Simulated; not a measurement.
**LaHg₂**

**What was measured.** A cell as deposited of hexagonal LaHg2 (space group P6/mmm), temperature not stated, from the Crystallography Open Database (1951), has a, c = 4.958, 3.640 Å and 25.83 Å³/atom.

Method: PBEsol, scalar-relativistic; no spin polarisation; PAW, 420 eV, 8×8×8 k-mesh, Gaussian smearing of 0.05 eV; PAW files: the program's generated set soft_2.

```
CELL_PARAMETERS angstrom
5.00329 0.00000 0.00000
-2.50164 4.33297 0.00000
0.00000 0.00000 3.47525
ATOMIC_POSITIONS crystal
La 0.00000 0.00000 0.00000
Hg 0.33333 0.66667 0.50050
Hg 0.66667 0.33333 0.49950
```

The chain of runs began from a cell as deposited in COD, expanded in volume.

The cell above was scaled in volume, and shape and atoms were relaxed at each volume within its symmetry. Energies are counted from the cell above.

Cell and atoms are those of this level's equilibrium.

| V (Å³/atom) | ΔE (meV/atom) | P (GPa) |
| --- | --- | --- |
| 24.11 | 7.9 | 2.5 |
| 24.61 | 1.9 | 1.3 |
| 25.11 | 0.0 | 0.0 |
| 25.62 | 1.8 | -1.2 |
| 26.12 | 6.9 | -2.2 |

What do the points give for the equilibrium volume, the bulk modulus and its pressure derivative (third-order Birch–Murnaghan)?

V0 = 25.11 Å³/atom, B0 = 59 GPa, B0′ isn't fixed: the energies give 4.1, and a fit of the pressures differs by over 0.35.

B0·V0 = 58.7 GPa × 25.11 Å³ = 9.20 eV/atom sets the scale: near the minimum ΔE ≈ ½ B0 V0 x², with x = V/V0 − 1, and a pressure of 0.6 GPa squeezes the volume by about 1 %. At the ends of the curve: x = −4.0 % predicts 7.3 meV/atom and the run gives 7.9; x = +4.0 % predicts 7.4 meV/atom and the run gives 6.9. Compression costs more and expansion less than the parabola says, since the crystal stiffens as it shrinks; B0′ measures that.

**Comparison.** The computed cell (5.003, 3.475 Å, 25.11 Å³/atom) differs from the database's by −2.8 % in volume, about −0.9 % in length. The axes miss by +0.9 %, −4.5 %, so errors cancel in the volume. PBEsol was built to cure PBE's overestimate of volumes, and the static lattice lacks thermal expansion. Spin–orbit coupling, left out, also moves the volume of such heavy elements' compounds. The database's entry may also be off.

Scalar-relativistic only: spin–orbit splittings of the heavy atoms' levels are missing. The run is a metal.

Wall times with 3 atoms in the input, where recorded: PBEsol fixed-volume relaxation (4 runs), 11 to 15 s each; PBEsol single point, 20 s. They ran on 4 threads (processor not recorded). Launch command: `dft run input.yaml --threads 4 --pin off --max-ram 4096MiB --backend cpu --events-out ev --progress --plain --runs-dir out`. This isn't a like-for-like benchmark. The program was a development build.
